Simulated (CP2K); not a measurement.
Fitting the r2SCAN energy curve of LaTe

Space group Fm-3m (No. 225). a = 6.436 Å, b = 6.436 Å, c = 6.436 Å, α = 90.00°, β = 90.00°, γ = 90.00°
```tsv
atom	site	symmetry	x	y	z
La	4a	m-3m	0.0000	0.0000	0.0000
Te	4b	m-3m	0.0000	0.5000	0.0000
```

The cell was scaled at fixed shape and fractions and run with CP2K, POTENTIAL_UZH La GTH-SCAN-q11, Te GTH-SCAN-q6; TZVP-MOLOPT-SR-GTH, TZVP-MOLOPT-SCAN-GTH basis; r2SCAN, k mesh 7 × 7 × 7 on the cell of 2 atoms, fermi-dirac occupations of 0.0259 eV, no spin polarisation, no spin-orbit coupling. Energies are those that the program minimises, any entropy of the smearing included. For a metal such a mesh isn't converged to the digits shown.

| V (Å³/atom) | energy over the lowest row (meV/atom) |
| --- | --- |
| 31.3246 | 52.11 |
| 31.9911 | 29.67 |
| 32.6576 | ? |
| 33.3241 | 4.21 |
| 33.9906 | 0.00 |
| 34.6570 | 0.72 |
| 35.3235 | 5.87 |

**Question.** Fit the third-order Birch-Murnaghan form, give V0, B0 and B′, and predict the energy left open.

**Answer.** With y = (V0/V)^(2/3), E = E0 + (9 V0 B0/16) [(y - 1)³ B′ + (y - 1)² (6 - 4y)]. Least squares through the rows shown give V0 = 34.2209 Å³/atom, E0 = -0.29 meV, B0 = 58.76 GPa (1 eV/Å³ = 160.218 GPa) and B′ = 4.21, with a largest miss of 0.01 meV. At V = 32.6576 the form with these constants gives 13.91 meV; the run gave 13.90 meV an atom.

The r2SCAN equation of state behind this (2 atoms in its input) needed 16 min on one thread of Arm Neoverse V2. The host was shared with other jobs.
